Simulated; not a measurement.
Method: DFT PBE+D3(BJ), scalar-relativistic, plane waves, PAW. Settings: cutoff 420 eV, Γ-centred meshes spaced at most about 0.3 Å⁻¹, and about 0.25 Å⁻¹ or finer for metals (2π included), Gaussian smearing. No spin polarisation.

Each guess is relaxed in cell and atoms at zero pressure, on a coarse mesh first where it starts far from rest and then on a converged one. The steps can't lower the symmetry of the start, but it can rise. Energies are static (0 K, no zero-point motion).

Two unrelaxed guesses for SnSe2:

A.

```xyz
3
Lattice="3.1118 0.0000 0.0000 -1.5559 2.6949 0.0000 0.0000 0.0000 6.1928" Properties=species:S:1:pos:R:3 pbc="T T T"
Sn    0.0000    0.0000    3.0964
Se    0.0000    1.7966    1.5750
Se    0.0000    1.7966    4.6178
```

B.

```xyz
3
Lattice="1.5732 0.9083 6.2206 -1.5732 0.9083 6.2206 0.0000 -1.8165 6.2206" Properties=species:S:1:pos:R:3 pbc="T T T"
Sn    0.0000    0.0000   17.1062
Se    0.0000    0.0000   12.4412
Se    0.0000    0.0000    9.3706
```

Question: Do they relax into the same structure? If not, which is lower?

Answer: No. A ends lower, by 44 meV/atom. A: P-6m2 at 17.3 Å³/atom → P-6m2 at 28.7 Å³/atom; B: R3m at 17.8 Å³/atom → R3m (3R molybdenite type) at 24.3 Å³/atom. Counting Se atoms around Sn (those within 1.25 times the shortest such distance or 1.15 times the sum of covalent radii), the end of A and the end of B both have Sn 6. The end of A holds Se–Se pairs (shortest 2.49 Å); in the end of B the shortest Se–Se distance is 3.15 Å. End of A. Conventional cell: a = 4.113 Å, c = 5.869 Å. Around Sn lie 6 Se at 2.91 Å; Se has 1 Se at 2.49 Å and 3 Sn at 2.91 Å. End of B. Conventional cell: a = 3.839 Å, c = 17.105 Å. Sn is surrounded by 6 Se at 2.80–2.83 Å; Se on its first site has 3 Sn at 2.80 Å and 3 Se at 3.15 Å; Se on its second site is surrounded by 3 Sn at 2.83 Å and 3 Se at 3.15 Å.

Cells without such a test can be saddle points. Shaken at random and relaxed again, the end of B came back. Neither end is the lowest form computed: that has the cadmium iodide type, space group P-3m1 (No. 164), is reached from a cell as deposited in COD and lies 149 meV/atom below the better end. Some types were kept out of the candidates beforehand, so the set may lack a known form.
